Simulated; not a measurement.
Crystal: CrWN2.

```
CELL_PARAMETERS angstrom
1.42846 0.82472 5.32955
-1.42846 0.82472 5.32955
0.00000 -1.64944 5.32955
ATOMIC_POSITIONS crystal
W 0.00161 0.00161 0.00161
Cr 0.16791 0.16791 0.16791
N 0.75263 0.75263 0.75263
N 0.58305 0.58305 0.58305
```

The cell comes from a database or a generator and needn't be the stable form of this composition.

Base run:

```yaml
Program: an electronic-structure code
Functional: PBEsol
Potentials_or_basis: built-in PAW
Cutoff: "420 eV (not typed: the program's choice for these potentials)"
k_mesh: 9 × 9 × 9
Occupations: fermi-dirac, width 0.05 eV
Spin: collinear spin, ferromagnetic start
Starting_moments: "[0.0, 0.8, 0.0, 0.0] μB"
Fixed_moment: 0.8 μB
```

Its results: pressure -12.2 GPa; site moments W +0.01; Cr +0.68; N -0.00, +0.01 μB; largest force 0.195 eV/Å.

Q: After a change of settings the same cell gave: pressure 0.2 GPa; site moments W +0.12; Cr +2.30; N +0.01, +0.04 μB; largest force 0.684 eV/Å. Which change was it?
A. fixed moment from 0.8 μB to 1.5 μB; moments at the start from [0.0, 0.8, 0.0, 0.0] to [0.0, 1.5, 0.0, 0.0]
B. fixed moment from 0.8 μB to 6 μB; moments at the start from [0.0, 0.8, 0.0, 0.0] to [0.0, 6.0, 0.0, 0.0]
C. fixed moment from 0.8 μB to 3 μB; moments at the start from [0.0, 0.8, 0.0, 0.0] to [0.0, 3.0, 0.0, 0.0]
D. fixed moment from 0.8 μB to 4.5 μB; moments at the start from [0.0, 0.8, 0.0, 0.0] to [0.0, 4.5, 0.0, 0.0]

A: C.

Caveats: the total moment is fixed, so each spin has its own Fermi level; a cell with one magnetic atom can't hold antiferromagnetic order, which such compounds often take; the PAW data sets come from PBE, with cores solved anew for the run's functional, which leaves a small shift of forces and pressure; the thresholds are loose for stress.

Timing: 7 timed runs behind this (PBEsol single point; inputs of 4 atoms) took 4.8 to 8.1 s of wall time each (median 6.2 s), on 2 threads of Intel Xeon 6975P-C (Granite Rapids). Launch command: `dft run input.yaml --threads 2 --pin off --max-ram 5632MiB --backend cpu --events-out ev --progress --plain --runs-dir out`. The hosts were shared, so the times are rough. The program was a development build.
